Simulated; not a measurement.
Input and command of a plane-wave DFT calculation:

```yaml
crystal:
  lattice:
    - [8.7493989414, 0.0, 0.0]
    - [-4.3746994707, 7.5772017511, 0.0]
    - [0.0, 0.0, 22.4649089505]
  atoms:
    - { symbol: As, position: [0.5, 0.0, 0.356110947] }
    - { symbol: As, position: [0.5, 0.5, 0.356110947] }
    - { symbol: As, position: [0.0, 0.0, 0.356110947] }
    - { symbol: As, position: [0.0, 0.5, 0.356110947] }
    - { symbol: In, position: [0.1666666667, 0.8333333333, 0.3958610208] }
    - { symbol: In, position: [0.1666666667, 0.3333333333, 0.3958610208] }
    - { symbol: In, position: [0.6666666667, 0.8333333333, 0.3958610208] }
    - { symbol: In, position: [0.6666666667, 0.3333333333, 0.3958610208] }
    - { symbol: As, position: [0.6666666667, 0.8333333333, 0.526303507] }
    - { symbol: As, position: [0.6666666667, 0.3333333333, 0.526303507] }
    - { symbol: As, position: [0.1666666667, 0.8333333333, 0.526303507] }
    - { symbol: As, position: [0.1666666667, 0.3333333333, 0.526303507] }
    - { symbol: In, position: [0.3333333333, 0.6666666667, 0.5552904656] }
    - { symbol: In, position: [0.3333333333, 0.1666666667, 0.5552904656] }
    - { symbol: In, position: [0.8333333333, 0.6666666667, 0.5552904656] }
    - { symbol: In, position: [0.8333333333, 0.1666666667, 0.5552904656] }
    - { symbol: O, position: [0.25, 0.25, 0.6710265234] }
    - { symbol: S, position: [0.4181084821, 0.3836509923, 0.6710265234] }
    - { symbol: O, position: [0.5517466861, 0.349188378, 0.6710265234] }
basis:
  ecutwfc: 420
kpoints:
  mp_grid: { grid: [3, 3, 1] }
hamiltonian:
  xc: pbe
scf:
  occupations: { method: gaussian, width: 0.1 }
output:
  forces: true
  eigenvalues: true
  write_density: true
  write_potential: true
  elf: true
  volumetric_format: npy
relax:
  adjacent_minimum: "off"
  f_tol: 0.04
  max_steps: 100
  constraints: [{ sites: [0, 1, 2, 3, 4, 5, 6, 7] }]
efield:
  axis: 3
  dipole_correction: true
  ramp_width: 0.04
```

```bash
dft run input.yaml --threads 4 --pin off --max-ram 10240MiB --backend cpu --events-out ev --progress --plain --runs-dir out
```

Processor: Intel(R) Xeon(R) Platinum 8259CL CPU @ 2.50GHz (Skylake/Cascade Lake), 4 threads, on a host shared with other jobs.

Question: Estimate time, memory and problem size.

Answer: About 15 min on 4 threads of Intel(R) Xeon(R) Platinum 8259CL CPU @ 2.50GHz (Skylake/Cascade Lake), with other jobs on the host, peak memory 4.3 GiB. It solves 146 bands at 5 k points (the mesh reduced by the symmetry that the task leaves, which can be less than the crystal's) with about 29169 plane waves, in 153 SCF iterations over 17 ionic steps.
